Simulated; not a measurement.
Input and command of a calculation (plane waves; scalar-relativistic PAW potentials unless the input names others):

```yaml
crystal:
  lattice:
    - [-5.4087942546, -3.1227688189, -5.7703876904]
    - [0.0, 6.2455376378, -5.7703876904]
    - [5.4087942546, -3.1227688189, -5.7703876904]
  atoms:
    - { symbol: Hf, position: [-0.0073856312, 0.659839027, 0.3326822112] }
    - { symbol: Hf, position: [-0.00745456, 1.80102e-05, 0.9927063793] }
    - { symbol: Hf, position: [0.6672567633, 0.6677540448, 0.6671308599] }
    - { symbol: Hf, position: [1.0004716078, 0.3344760151, 0.6672923913] }
    - { symbol: Hf, position: [0.6688679902, 0.0025895775, 0.3353699862] }
    - { symbol: Hf, position: [0.3327608175, 0.6599108549, -0.0073831514] }
    - { symbol: Hf, position: [0.6671064224, 0.3344079448, 0.0004178512] }
    - { symbol: Hf, position: [0.3352095142, 0.0026036149, 0.6689166202] }
    - { symbol: Hf, position: [0.3353218787, 0.3361863425, 0.3353547183] }
    - { symbol: Te, position: [0.2151419937, 0.8823244015, 0.2151145556] }
    - { symbol: S, position: [0.1930308, 0.1959171967, 0.8622847353] }
    - { symbol: S, position: [0.8622324813, 0.8603326452, 0.5286273192] }
    - { symbol: S, position: [0.19299624, 0.529464692, 0.5286586402] }
    - { symbol: S, position: [0.862206743, 0.1958803983, 0.1930304393] }
    - { symbol: S, position: [0.5285924012, 0.8603204141, 0.8621753578] }
    - { symbol: S, position: [0.8622641563, 0.5295806427, 0.8623588967] }
    - { symbol: S, position: [0.5300889359, 0.1973134781, 0.5301044926] }
    - { symbol: S, position: [0.5287031992, 0.5294464826, 0.1930147878] }
    - { symbol: S, position: [0.4729205929, 0.1402057148, 0.1403015005] }
    - { symbol: S, position: [0.4740189925, 0.468429196, 0.8010681373] }
    - { symbol: S, position: [0.1402730395, 0.1402454996, 0.4729861826] }
    - { symbol: S, position: [0.4729858143, 0.8075195783, 0.4729323241] }
    - { symbol: S, position: [0.1380364314, 0.4687931435, 0.1380030704] }
    - { symbol: S, position: [0.8011337594, 0.1412204899, 0.8011428365] }
    - { symbol: S, position: [0.1379703595, 0.8052773172, 0.8015953663] }
    - { symbol: S, position: [0.8010496936, 0.4684268632, 0.4740622799] }
    - { symbol: S, position: [0.801547662, 0.8052352014, 0.1379881936] }
  host:
    lattice:
      - [3.6058628364, 0.0, 0.0]
      - [-1.8029314182, 3.1227688189, 0.0]
      - [0.0, 0.0, 5.7703876904]
    atoms:
      - { symbol: Hf, position: [0.0, 0.0, 0.0] }
      - { symbol: S, position: [0.6666666667, 0.3333333333, 0.7476059836] }
      - { symbol: S, position: [0.3333333333, 0.6666666667, 0.2523940164] }
basis:
  ecutwfc: 420
  xc_grid: 2
kpoints:
  mp_grid: { grid: [2, 2, 2], shift: [0.5, 0.5, 0.5] }
hamiltonian:
  xc: pbe
  dispersion: d3bj
scf:
  occupations: { method: cold, width: 0.15 }
output:
  forces: true
  eigenvalues: true
```

```bash
dft run input.yaml --threads 4 --pin off --max-ram 10240MiB --backend cpu --events-out ev --progress --plain --runs-dir out
```

Abridged log:
```
Basis set: ecut = 420 eV, 11377 PW (Γ), exchange–correlation on 120×120×120 points (8 copies of the dense FFT grid, shifted against one another)
Bands: 212, of which v1, the nominal top of the filled ones, is band 176 counted from 1 (175 counted from 0)
Symmetry: 1 space group operations
k-points: 4 of 8 (time reversal used)
SCF iter   1: F=—  HF=-163857.076332 eV  |F-HF|=—  |Δ(HF+E_count)|=         —  Δρ=1.92e-3  dr2=4.21e-2  ethr=1.77e-3  ⟨swp⟩=5.2  Hψ=2875  notcnv=0
SCF iter   2: F=—  HF=-163857.065009 eV  |F-HF|=—  |Δ(HF+E_count)|=   1.07e-2  S|Δr|=   9.71e-4  Δρ=1.07e-3  dr2=8.60e-3  ethr=1.20e-5  ⟨swp⟩=2.0  Hψ=1516  notcnv=0
SCF iter   3: F=—  HF=-163857.065611 eV  |F-HF|=—  |Δ(HF+E_count)|=   1.01e-3  S|Δr|=   6.06e-4  Δρ=3.15e-4  dr2=1.06e-3  ethr=2.44e-6  ⟨swp⟩=2.0  Hψ=962  notcnv=0
automatic band count: iteration 3 solves 204 bands in place of 212: the levels show a gap, and the empty bands left out lie too high to hold charge; the band table lists the bands solved (type scf.n_extra_bands for more)
SCF iter   4: F=—  HF=-163857.065376 eV  |F-HF|=—  |Δ(HF+E_count)|=   5.89e-6  S|Δr|=   3.58e-4  Δρ=1.29e-4  dr2=1.04e-4  ethr=3.00e-7  ⟨swp⟩=2.0  Hψ=1321  notcnv=0
SCF iter   5: F=—  HF=-163857.065380 eV  |F-HF|=—  |Δ(HF+E_count)|=   3.07e-6  S|Δr|=   1.54e-6  Δρ=6.31e-5  dr2=2.93e-5  ethr=2.95e-8  ⟨swp⟩=2.0  Hψ=1434  notcnv=0
SCF iter   6: F=—  HF=-163857.064844 eV  |F-HF|=—  |Δ(HF+E_count)|=   5.34e-4  S|Δr|=   3.30e-6  Δρ=2.32e-5  dr2=4.65e-6  ethr=8.31e-9  ⟨swp⟩=2.0  Hψ=1262  notcnv=0
SCF iter   7: F=—  HF=-163857.064848 eV  |F-HF|=—  |Δ(HF+E_count)|=   3.44e-6  S|Δr|=   3.51e-7  Δρ=5.98e-6  dr2=3.32e-7  ethr=1.32e-9  ⟨swp⟩=2.0  Hψ=1398  notcnv=0
SCF iter   8: F=—  HF=-163857.064848 eV  |F-HF|=—  |Δ(HF+E_count)|=   4.05e-7  S|Δr|=   2.79e-7  Δρ=2.57e-6  dr2=6.44e-8  ethr=2.84e-11  ⟨swp⟩=11.0  Hψ=3650  notcnv=0
SCF iter   9: F=-163857.064848 eV  HF=-163857.064848 eV  |F-HF|=3.78e-9  |Δ(HF+E_count)|=   4.16e-9  S|Δr|=   5.36e-7  Δρ=1.37e-6  dr2=1.75e-8  ethr=1.83e-11  ⟨swp⟩=4.8  Hψ=2775  notcnv=0
Mixer restart at iter 9: flushing history
SCF iter  10: F=—  HF=-163857.067142 eV  |F-HF|=—  |Δ(HF+E_count)|=         —  Δρ=7.33e-7  dr2=5.55e-9  ethr=4.96e-12  ⟨swp⟩=2.8  Hψ=1428  notcnv=0
SCF iter  11: F=-163857.067142 eV  HF=-163857.067142 eV  |F-HF|=5.82e-10  |Δ(HF+E_count)|=  4.37e-10  S|Δr|=  1.19e-10  Δρ=3.45e-7  dr2=1.20e-9  ethr=1.58e-12  ⟨swp⟩=3.8  Hψ=2112  notcnv=0
SCF 1 converged in 11 iterations: F = -163857.067142 eV  dr2 = 1.20e-9
SCF converged after 11 iterations
Stability not checked: this state was not tested for a lower state beside it, because cold or Methfessel-Paxton smearing, or corrected tetrahedra, fill the levels in a way that the test cannot read (fill_not_monotonic; see scf.lower_state_search)
Free energy (F): -163857.067142 eV
F+E_penalty+E_count: -163857.067143 eV  (lagrangian_ev)
Harris-Foulkes:  -163857.067142 eV  (|F-HF|=5.82e-10)
Internal energy: -163857.067142 eV  (E = F + TS)
E sigma→0 (E₀):  -163857.067142 eV
Fermi energy:    10.622405 eV
Smearing:        width narrowed from 0.1500 eV (input) to 0.1060 eV after iteration 9, whose occupations did not sum to the number of electrons (Fermi level in a gap)
Step filling:    the computed levels leave a gap of 0.8803 eV = 8.3 smearing widths at the electron count; against every level under it full and every level over it empty, smearing changes F+E_penalty+E_count by +6.75e-9 meV and its σ→0 estimate by -8.70e-7 meV
  E_disp       = -9.557720  (pairwise vdW)
--- Forces (eV/Å), atoms counted from 1 ---
  atom   1  Hf     0.00965830    -0.00369613     0.00196422
  atom   2  Hf    -0.00256621     0.00707724     0.00384751
  atom   3  Hf     0.00506306     0.00013388     0.00044378
  atom   4  Hf     0.00110686     0.00219831     0.00546046
  atom   5  Hf     0.00446898     0.00266831    -0.00278285
  atom   6  Hf    -0.01035700    -0.00417226     0.00529101
  atom   7  Hf    -0.00062592     0.00129058    -0.00065055
  atom   8  Hf    -0.00865304    -0.00129577    -0.00524697
  atom   9  Hf    -0.00210636    -0.00755176    -0.00484708
  atom  10  Te     0.00327083     0.00075429     0.00130767
  atom  11  S      0.00074435    -0.00410271     0.00373501
  atom  12  S     -0.00626551    -0.00104108     0.00257039
  atom  13  S     -0.00388371     0.00521752    -0.00045210
  atom  14  S     -0.00116532    -0.00214235     0.00128041
  atom  15  S      0.00499502    -0.00040644    -0.00029831
  atom  16  S     -0.00074665    -0.00117308    -0.00358109
  atom  17  S      0.00112529     0.00153823     0.00612559
  atom  18  S      0.00448566     0.00411530     0.00313286
  atom  19  S     -0.00088111     0.00065321     0.00272146
  atom  20  S      0.00558891     0.00041851    -0.00187379
  atom  21  S      0.00286061     0.00295193     0.00485892
  atom  22  S      0.00258198     0.00056797     0.00202195
  atom  23  S      0.00073394     0.01043647    -0.00649400
  atom  24  S     -0.00194564    -0.00151447    -0.00163159
  atom  25  S      0.00795703    -0.00575628    -0.00665861
  atom  26  S     -0.00809750    -0.00273127    -0.00198548
  atom  27  S     -0.00734684    -0.00443809    -0.00824773
```

Apart from outputs, empty bands and the relaxation, which only the reference makes, the input differs from a reference run on usual settings in scf.occupations.method: "gaussian" → "cold"; scf.occupations.width: 0.01 → 0.15. The reference, at the same geometry, ended its own course with largest force 0.012 eV/Å, gap on the mesh 0.88 eV. This run converged in 11 SCF iterations with an energy at zero smearing within 0.01 meV/atom of the reference's, largest force 0.012 eV/Å, gap on the mesh 0.88 eV.

The run took 22 s on 4 threads of Intel(R) Xeon(R) Platinum 8259CL CPU @ 2.50GHz (Skylake/Cascade Lake) (shared host), peak memory 2.4 GiB.